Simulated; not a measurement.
## SrPd$_{5}$ under pressure: fit and missing row

SrPd$_{5}$, P6/mmm, a = 5.414 Å, c = 4.385 Å. The structure is a COD entry; whether it is the stable form wasn't checked. The program: r2SCAN, PAW, 500 eV, Γ-centred 12×12×8 mesh on 6 atoms, Gaussian smearing 0.10 eV; no spin polarisation. Cell and atoms are relaxed at each pressure, and no other structure is tried, so the rows at high pressure may lie past a change of phase.

| V (Å³/atom) | P (GPa) |
| --- | --- |
| ? | 14.96 |
| 17.515 | 8.01 |
| 18.128 | 2.98 |
| 18.555 | 0.02 |
| 19.076 | -3.03 |

Task: Take V0 = 18.555 Å³/atom, count pressures from its P0 = 0.02 GPa, fit the third-order Birch–Murnaghan form to the other rows, and predict the missing volume.

Result: With the Eulerian strain f = ½[(V0/V)^(2/3) − 1] and y = (P − P0)/[3f(1 + 2f)^(5/2)], the form is the line y = B0 + 1.5 B0 (B0′ − 4) f. Rows (f, y): 0.01960, 123.4; 0.00782, 121.4; -0.00915, 116.4. Means f = 0.006090, y = 120.40; Σ(Δf)² = 0.0004178, ΣΔfΔy = 0.1032; the slope is their ratio. y = 118.9 + 247.1 f GPa, so B0 = 118.9 GPa and B0′ = 4 + 2 × (247.1)/(3 × 118.9) = 5.39. P = 14.96 GPa is met at f = 0.03333 (y = 127.14), so V = V0 (1 + 2f)^(−3/2) = 16.843 Å³/atom. The run gave 16.837 Å³/atom, so the fit is 0.006 Å³/atom too high, a small miss on the scale of the series. The form still works here, 63 % of the fitted range beyond its end.

Cost: 5 of the runs behind this (inputs of 6 atoms) needed 3.5 to 6.2 min of wall time each (median 5.8 min), on one thread of Arm Neoverse V1 or Intel Xeon Platinum 8488C (Sapphire Rapids). Among them: r2SCAN cell relaxation, 3.5 min. Launch command: `dft run input.yaml --threads 1 --pin off --max-ram 2560MiB --backend cpu --events-out ev --progress --plain --runs-dir out`. The hosts were shared, and the program was a development build.
